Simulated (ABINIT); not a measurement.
YbSi2:

```
Yb Si
1.0
     3.77100    0.00000    0.00000
    -1.88550    3.26578    0.00000
     0.00000    0.00000    4.09800
Yb Si
1 2
Direct
  0.00000 0.00000 0.00000
  0.66667 0.33333 0.50000
  0.33333 0.66667 0.50000
```

| Item | Value |
| --- | --- |
| Program | ABINIT 10.8.3 (patched build) |
| Task | relaxation of cell and atoms |
| Functional | LDA |
| Potentials or basis | JTH PAW LDA v2.0 |
| Cutoff | 544 eV |
| k mesh | 4 × 4 × 4 |
| Occupations | fermi-dirac, width 0.05 eV |
| Spin | collinear spin, ferromagnetic start |
| Starting moments | [1.0, 0.0, 0.0] μB |

At the start: pressure 9.6 GPa; volume 16.82 Å³/atom.

**Question.** Where does the relaxation end?

**Answer.** Over 8 steps the energy falls by 102.0 meV/atom and the volume is 17.61 Å³/atom (+4.7 %); space group P6/mmm (No. 191, to 0.05 Å); moment 0.00 μB per cell.

The path:
```tsv
step	energy change (eV)	largest force (eV/Å)	pressure (GPa)	volume (Å³)
1	0.0000	0.0000	9.63	50.47
2	-0.1501	0.0000	4.81	51.96
3	-0.2669	0.0000	-0.92	54.08
4	-0.2834	0.0000	-1.76	54.34
5	-0.2967	0.0000	-1.90	54.13
6	-0.3030	0.0000	-1.23	53.57
7	-0.3057	0.0000	-0.27	52.96
8	-0.3059	0.0000	-0.01	52.84
```

Final structure:
```yaml
crystal:
  lattice:
    - [3.97989, 0.00000, 0.00000]
    - [-1.98995, 3.44669, 0.00000]
    - [0.00000, 0.00000, 3.85207]
  atoms:
    - { symbol: Yb, position: [0.00000, 0.00000, 0.00000] }
    - { symbol: Si, position: [0.66667, 0.33333, 0.50000] }
    - { symbol: Si, position: [0.33333, 0.66667, 0.50000] }
```

Caveat: the k mesh is coarse (spacing up to 0.48 Å⁻¹), so the values aren't converged; small starting moments can end in a higher magnetic state in this program; without U or exact exchange the f levels are misplaced, which can close gaps and shift moments and volumes.

Run time: the LDA cell relaxation behind this (3 atoms in its input) took 15 min of wall time on one thread of Arm Neoverse N1. Launch command: `abinit run.abi > log 2>&1`. The host was shared with other jobs, which can slow a run.
